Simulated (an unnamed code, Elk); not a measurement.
# Density of states of NbRh

```
CELL_PARAMETERS angstrom
2.84200 0.00000 0.00000
0.00000 2.84200 0.00000
0.00000 0.00000 3.80900
ATOMIC_POSITIONS crystal
Nb 0.00000 0.00000 0.00000
Rh 0.50000 0.50000 0.50000
```

The geometry is COD entry 2310202, unchecked; take it as a test cell.

Level of theory: DFT, PBE, all-electron APW+lo, Dirac cores, scalar-relativistic bands in Elk 11.2.3 with local patches.

Numerical set-up: a Γ-centred 10×10×8 k mesh, Fermi–Dirac smearing of 0.0272 eV, R·Kmax = 8 on the mean sphere radius, lmax = 10, no spin polarisation; the unnamed code's LAPW agrees with Elk's plain run of this crystal in finding no gap (where the two part, Elk's levels and gaps are left out).

States per eV and cell, averaged over 0.4 eV, from -5.9 to 3.9 eV, with energies (bin centres) from the Fermi level; empty bins are left out. The partial columns, the largest 3 alone, are parts inside the muffin-tin spheres by angular momentum, or the part between the spheres (interstitial), summed over atoms of an element.

```csv
E (eV),total,Rh d,Nb d,interstitial
-5.8,0.21,0.01,0.00,0.11
-5.4,0.49,0.09,0.05,0.21
-5.0,1.57,0.51,0.22,0.56
-4.7,3.07,1.26,0.45,0.96
-4.3,3.89,1.85,0.57,1.09
-3.9,3.04,1.62,0.44,0.77
-3.5,2.48,1.43,0.32,0.58
-3.1,2.46,1.45,0.31,0.55
-2.7,2.58,1.61,0.32,0.50
-2.3,3.44,2.21,0.40,0.61
-2.0,2.90,1.87,0.34,0.50
-1.6,2.07,1.18,0.31,0.40
-1.2,2.16,1.00,0.48,0.47
-0.8,2.54,0.93,0.82,0.57
-0.4,2.18,0.66,0.84,0.49
0.0,1.71,0.45,0.70,0.39
0.4,1.56,0.39,0.68,0.35
0.7,1.41,0.49,0.58,0.25
1.1,1.16,0.47,0.46,0.17
1.5,2.34,0.69,1.13,0.37
1.9,2.22,0.55,1.15,0.38
2.3,1.60,0.28,0.95,0.26
2.7,1.62,0.28,0.97,0.26
3.1,1.62,0.28,1.01,0.23
3.4,2.25,0.43,1.46,0.27
3.8,1.94,0.37,1.24,0.23
```

(1) Which of the resolved shells contributes most within 0.3 eV of the Fermi level?

(2) Where is the centre of the filled Rh d states between -15 eV and the top of the filled states?

Results:

(1) Nb d, with 42 % of all states there; Rh d follows with 26 %.

(2) -2.79 eV from the Fermi level.

Wall times with 2 atoms in the input: unnamed code, 81 s on one thread of Arm Neoverse V1. The unnamed code was a development build.
